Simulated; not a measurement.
## AgI: the effect of functional

Crystal: AgI.

```
I Ag
1.0
     0.00000    3.19276    3.19276
     3.19276    0.00000    3.19276
     3.19276    3.19276    0.00000
I Ag
1 1
Cartesian
  4.7891 4.7891 4.7891
  0.0000 0.0000 0.0000
```

Measurements of this composition are mostly on another form, of space group No. 229.

The cell isn't the ideal one: volume scaled by 0.96.

Alike in all runs:

| Quantity | Value |
| --- | --- |
| Program | unnamed code |
| Task | single point |
| Potentials or basis | all-electron LAPW, scalar-relativistic |
| Cutoff | 259 eV (chosen from the basis error) |
| Basis error allowed | 0.001 eV/atom |
| k mesh | 7 × 7 × 7 |
| Occupations | fermi-dirac, width 0.05 eV |
| Spin | no spin polarisation |

| functional | gap on the mesh (eV) | pressure (GPa) |
| --- | --- | --- |
| LDA | 1.05 | -0.7 |
| PBEsol | 1.19 | 1.1 |
| r2SCAN | ? | ? |

Question: What does the run with functional r2SCAN give?

Answer: gap on the mesh 1.83 eV; pressure 3.2 GPa.

Caveats: spin-orbit coupling is left out, which moves the levels of the heavy elements.

Wall times with 2 atoms in the input: PBEsol single point, 10 s; LDA single point, 12 s; r2SCAN single point, 15 s. They ran on one thread of Intel Xeon at 2.7 GHz. The times give a sense of scale, and aren't a controlled comparison. The hosts were shared, and the program was a development build.
